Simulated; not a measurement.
## BN: from supercell energies to defect levels (Sb on the N site)

Theory: DFT PBE, scalar-relativistic, plane waves, PAW. Settings: 420 eV cutoff, 2×2×2 k-mesh, Gaussian smearing of 0.01 eV, collinear spin in charge +1, -1 alone.

Host crystal, relaxed:

```yaml
crystal:
  lattice:
    - [2.51218, 0.00000, 0.00000]
    - [-1.25609, 2.17561, 0.00000]
    - [0.00000, 0.00000, 8.34316]
  atoms:
    - { symbol: B, position: [0.33333, 0.66667, 0.25000] }
    - { symbol: B, position: [0.66667, 0.33333, 0.75000] }
    - { symbol: N, position: [0.33333, 0.66667, 0.75000] }
    - { symbol: N, position: [0.66667, 0.33333, 0.25000] }
```

The Sb on the N site was set at (0.333, 0.667, 0.750) of the host cell, in a supercell of 48 sites (547 Å³), relaxed at fixed cell in each charge q. The host's Kohn–Sham gap is 4.40 eV and its static dielectric constant 4.4 (mean). For each charge: the supercell's free energy over the neutral one with q electrons exchanged at the valence band top, F(q) − F(0) + qE_v; the image-charge term; and the term that aligns the potential far from the defect with the host's.

Spin-orbit coupling is left out, which matters for the bands and energies of heavy elements.

```csv
q,F(q) − F(0) + qE_v (eV),image charge (eV),alignment (eV)
+1,-1.780,0.571,0.553
0,0.000,0.000,0.000
-1,4.833,0.571,-0.745
```

Add the terms and find the levels between neighbouring charges, ε(q/q′) = [A(q′) − A(q)]/(q − q′), with and without the two corrections.

A(q): -0.656 eV for +1, 0.000 eV for 0, 4.658 eV for -1.
| level | corrected (eV over E_v) | uncorrected (eV) |
| --- | --- | --- |
| (+1/0) | 0.66 | 1.78 |
| (0/-1) | 4.66 | 4.83 |

As a check, a point charge in a simple cubic cell of this volume has q²αe²/(2εL) = 0.573 q² eV (e² = 14.40 eV Å, α = 2.837, L = 8.18 Å); the shape of the real cell and the anisotropy of ε can change it somewhat. The term grows as q², so it pushes donor levels down and acceptor levels up. The program doubts the alignment for q = +1, -1, so levels beside it are uncertain by about that term.

Which of these charges is lowest with the Fermi level at the valence band top, at mid-gap and at the conduction band bottom?

The line A(q) + qE_F that lies lowest gives the charge: +1 at E_F = 0.00 eV, 0 at E_F = 2.20 eV, 0 at E_F = 4.40 eV. (0/-1) falls outside this Kohn–Sham gap, so the change of charge isn't reached within it; the real gap is usually wider and may hold a localised level, while a level that comes from a carrier in the host's bands only marks the band edge and moves with it. In charge +1, -1 the cell has partly filled levels, from a carrier spread over the host's bands, a defect level that the small cell broadens into a band, or a degenerate defect level that the symmetric start can't split, so the levels beside it are doubtful. In charge -1 the extra carrier may sit in the host's bands, sampled away from their edge; a term of -0.26 eV would put the level beside it at that edge (it also undoes corrections that don't apply to a spread carrier) and isn't included above. Charges beyond those computed could lie lower near the band edges.

The neutral defect forms at 14.17 eV with atoms taken from and returned to the elements. What are the formation energies at those three Fermi levels, and what share of sites would hold the defect at 1200 K with E_F at mid-gap, if the host still stood at that temperature?

E_f = E_f(0) + A(q) + qE_F = 13.51, 14.17, 14.17 eV. In the dilute limit the share is exp(−E_f/k_BT) = exp(−14.169/0.1034) = 3.1×10⁻⁶⁰, leaving out degeneracy and vibrational entropy. Both elements stand at their elemental potentials, a limit that the host or competing compounds often put out of reach. The small cell and the narrow Kohn–Sham gap leave errors of tenths of an eV or more, which change the share by orders of magnitude.

Timing: 7 of the runs behind this (inputs of 2 to 48 atoms) took 0.82 to 75 s of wall time each (median 18 s), on 1 to 8 threads of Intel Xeon 6975P-C (Granite Rapids), where recorded. For example: PBE single point, 2.5 s on 4 threads; PBE relaxation (3 runs), 48 to 75 s each on 4 threads. Launch command of the longest: `dft run input.yaml --threads 4 --pin off --max-ram 6144MiB --backend cpu --events-out ev --progress --plain --runs-dir out`. Each time covers all that its run computed. Some machines were shared, so the times are rough. The program was a development build.
